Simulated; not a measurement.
Cell and atoms are relaxed with the symmetry kept. Start:

```yaml
crystal:
  lattice:
    - [5.37990, 0.00000, 0.00000]
    - [-2.68995, 4.65913, 0.00000]
    - [0.00000, 0.00000, 6.72255]
  atoms:
    - { symbol: In, position: [0.66667, 0.33333, 0.25000] }
    - { symbol: In, position: [0.33333, 0.66667, 0.75000] }
    - { symbol: In, position: [0.00000, 0.00000, 0.50000] }
    - { symbol: In, position: [0.00000, 0.00000, 0.00000] }
    - { symbol: Sb, position: [0.66667, 0.33333, 0.75000] }
    - { symbol: Sb, position: [0.33333, 0.66667, 0.25000] }
```

Method: DFT PBE, scalar-relativistic, plane waves, PAW.

Cutoff 420 eV; k points 12×12×6 on the computed 6-atom cell (Γ-centred); Gaussian smearing, width 0.10 eV; no spin polarisation.

Problem. What does it relax to?

Solution. The volume goes up by 0.01 Å³/atom to 28.09 Å³/atom, and the energy falls by 3.6 meV/atom. Final structure:
```xyz
6
Lattice="5.4468 0.0000 0.0000 -2.7234 4.7170 0.0000 0.0000 0.0000 6.5601" Properties=species:S:1:pos:R:3 pbc="T T T"
In    2.7234    1.5723    1.6400
In    0.0000    3.1447    4.9201
In    0.0000    0.0000    3.2801
In    0.0000    0.0000    0.0000
Sb    2.7234    1.5723    4.9201
Sb    0.0000    3.1447    1.6400
```

Course of the relaxation (steps run on the plane waves of an earlier cell, and the basis is chosen afresh near the end, so energy and pressure can step there; trial steps that raised the energy were taken back; energies are free energies):

| step | E − E_final (meV/atom) | P (GPa) | V (Å³/atom) |
| --- | --- | --- | --- |
| 1 | 3.6 | 0.18 | 28.08 |
| 2 | 0.6 | -0.09 | 28.17 |
| 3 | 0.1 | 0.20 | 27.91 |
| 4 | 0.0 | -0.03 | 28.09 |
| 5 | 0.0 | -0.04 | 28.09 |

Timing: a run of the PBE cell relaxation behind this (6 atoms in its input) took 1.8 min (wall time) on one thread of Intel Xeon 6975P-C (Granite Rapids), with a peak memory of 0.75 GiB. The command was `dft run input.yaml --threads 1 --pin off --max-ram 2560MiB --backend cpu --events-out ev --progress --plain --runs-dir out`. The host was shared with other jobs. The program was a development build.
